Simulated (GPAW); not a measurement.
GaP:

```
CELL_PARAMETERS angstrom
3.84172 0.00000 0.00000
-1.92086 3.32703 0.00000
0.00000 0.00000 6.33293
ATOMIC_POSITIONS crystal
Ga 0.33333 0.66667 0.00005
Ga 0.66667 0.33333 0.50005
P 0.33333 0.66667 0.37395
P 0.66667 0.33333 0.87395
```

Measurements of this composition are mostly on another form, of space group No. 216.

* Program: GPAW 26.7.0
* Task: relaxation of cell and atoms
* Functional: BLYP
* Potentials or basis: PAW data sets generated in the run's folder for this functional
* Cutoff: 600 eV
* Basis: pw
* k mesh: 6 × 6 × 3
* Occupations: fermi-dirac, width 0.05 eV
* Spin: no spin polarisation

At the start: pressure 8.1 GPa; volume 20.24 Å³/atom.

Task: How do energy, volume and symmetry change on relaxing?

Result: Over 5 steps the energy falls by 47.4 meV/atom and the volume is 22.28 Å³/atom (+10.1 %); space group P6_3mc (No. 186, to 0.05 Å).

The path:
```tsv
step	energy change (eV)	largest force (eV/Å)	pressure (GPa)	volume (Å³)
1	0.0000	0.0207	8.10	80.94
2	-0.0421	0.0104	6.99	81.84
3	-0.1874	0.0333	0.69	88.23
4	-0.1894	0.0273	0.08	89.02
5	-0.1895	0.0193	-0.01	89.14
```

Final structure:
```
CELL_PARAMETERS angstrom
3.96682 0.00000 0.00000
-1.98341 3.43537 0.00000
0.00000 0.00000 6.54102
ATOMIC_POSITIONS crystal
Ga 0.33333 0.66667 0.00015
Ga 0.66667 0.33333 0.50015
P 0.33333 0.66667 0.37385
P 0.66667 0.33333 0.87385
```

Caveat: the data sets keep Ga 3d, Li 1s and Be 1s frozen, and some such compounds lay over 1.5 % in volume off other programs; the real-space grid changes only in steps as the cell moves.

Time and hardware: the BLYP cell relaxation behind this (4 atoms in its input) needed 63 s (wall time) on one thread of Arm Neoverse V2. The host was shared with other jobs, which can slow a run.
